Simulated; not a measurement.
**Band structure of LaN**

```
La N
1.0
     0.00000    2.64500    2.64500
     2.64500    0.00000    2.64500
     2.64500    2.64500    0.00000
La N
1 1
Direct
  0.00000 0.00000 0.00000
  0.50000 0.50000 0.50000
```

Atom numbers follow the list: La1, N2.

The cell comes from COD entry 1537959, which wasn't checked; take it as a given geometry.

The calculation used an electronic-structure code, DFT, PBE, all-electron LAPW, Dirac equation with spin-orbit coupling.

Numerical set-up: a Γ-centred 9×9×9 k mesh, Fermi–Dirac smearing of 0.03 eV, basis error target 0.5 meV/atom, no spin polarisation.

Points in fractions of the reciprocal vectors of this cell: Γ (0, 0, 0), X (0.5, 0, 0.5), U (0.625, 0.25, 0.625), K (0.375, 0.375, 0.75), L (0.5, 0.5, 0.5), W (0.5, 0.25, 0.75). The path joins them by straight lines in the order Γ–X–U–K–Γ–L–W–X; legs that retrace an earlier one aren't tabulated. Energies are in eV from the Fermi level.

(1) Is there a gap?

(2) List the levels between -20 and 2.5 eV at the symmetry points.

Results:

(1) None at this level of theory (metallic, semimetallic, or a small gap that the functional closes).

(2) 
Γ: -16.05 (×2), -13.51 (×4), -11.95 (×2), -0.55 (×2), -0.47 (×4)
X: -16.82 (×2), -14.73 (×2), -14.14 (×2), -12.12 (×2), -0.39 (×2), -0.12 (×2), -0.09 (×2), 0.09 (×2)
U: -16.85 (×2), -14.96 (×2), -14.26 (×2), -11.27 (×2), -1.52 (×2), -1.07 (×2), -0.29 (×2), 1.59 (×2)
K: -16.85 (×2), -14.96 (×2), -14.26 (×2), -11.27 (×2), -1.52 (×2), -1.07 (×2), -0.29 (×2), 1.59 (×2)
L: -17.10 (×2), -14.89 (×2), -13.65 (×2), -10.01 (×2), -3.11 (×2), -2.12 (×2), -2.10 (×2)
W: -16.83 (×2), -14.72 (×2), -14.67 (×2), -11.15 (×2), -1.90 (×2), -0.62 (×2), -0.31 (×2)

Run time: the run behind this (2 atoms in its input) took 2.5 min of wall time on one thread (processor not recorded). The program was a development build.
